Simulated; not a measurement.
Here is a calculation.

The input input.yaml:

```yaml
crystal:
  lattice:
    - [2.0715, 1.1959810826, 9.5453333333]
    - [-2.0715, 1.1959810826, 9.5453333333]
    - [0.0, -2.3919621653, 9.5453333333]
  atoms:
    - { symbol: Bi, position: [0.5992, 0.5992, 0.5992] }
    - { symbol: Bi, position: [0.4008, 0.4008, 0.4008] }
    - { symbol: Se, position: [0.7883, 0.7883, 0.7883] }
    - { symbol: Se, position: [0.2117, 0.2117, 0.2117] }
    - { symbol: Se, position: [0.0, 0.0, 0.0] }
hamiltonian:
  xc: rpbe
  pseudopotentials: { kind: paw }
kpoints:
  mp_grid: { grid: [8, 8, 8] }
scf:
  occupations: { method: fermi_dirac, width: 0.05 }
output:
  forces: true
  stress: true
  eigenvalues: true
  write_density: true
  write_potential: true
  elf: true
  volumetric_format: npy
relax:
  f_tol: 0.01
  max_steps: 40
  cell: { stress_tol: 0.05 }
```

Potentials or basis: built-in PAW.

The run is started by

```bash
$ dft run input.yaml --threads 2 --pin off --max-ram 5632MiB --backend cpu --events-out ev --progress --plain --runs-dir out
```

Estimate the space group after relaxing (to 0.05 Å).

R-3m (No. 166).

Predict the relaxed cell.

a = 12.231 Å, b = 12.231 Å, c = 12.231 Å, α = 19.93°, β = 19.93°, γ = 19.93°.

What does it give for the band gap on the k mesh?

0.91 eV, indirect (least direct gap 1.18 eV).

What does it give for the relaxed volume?

37.20 Å³/atom.

Step by step:
| step | energy change (eV) | largest force (eV/Å) | volume (Å³) |
| --- | --- | --- | --- |
| 1 | 0.0000 | 0.1607 | 141.89 |
| 2 | -0.1292 | 0.4895 | 162.89 |
| 3 | -0.2221 | 0.0997 | 163.16 |
| 4 | -0.2560 | 0.0929 | 164.34 |
| 5 | -0.2752 | 0.0229 | 169.15 |
| 6 | -0.2773 | 0.0422 | 171.86 |
| 7 | -0.2775 | 0.0086 | 172.08 |
| 8 | -0.2905 | 0.0098 | 172.08 |
| 9 | -0.2973 | 0.0097 | 175.45 |
| 10 | -0.3026 | 0.0132 | 181.63 |
| 11 | -0.3030 | 0.0312 | 185.00 |
| 12 | -0.3032 | 0.0021 | 185.07 |
| 13 | -0.3032 | 0.0008 | 185.99 |
| 14 | -0.3046 | 0.0006 | 185.99 |

Caveat: the volume moved by over 15 %; the plane-wave basis is chosen anew once the cell has moved, so the energies of steps on either side of that aren't comparable; spin-orbit coupling is left out, which as a rule narrows the gap of such compounds by several tenths of an eV; the PAW data sets come from PBE, with cores solved anew for the run's functional, which leaves a small shift of forces and pressure. RPBE gaps usually lie below the measured ones, often by a third to a half.

The RPBE cell relaxation behind this (5 atoms in its input) took 3.8 min on 2 threads of Arm Neoverse V2, with a peak memory of 0.73 GiB. The host was shared, so the time is rough. The program was a development build.
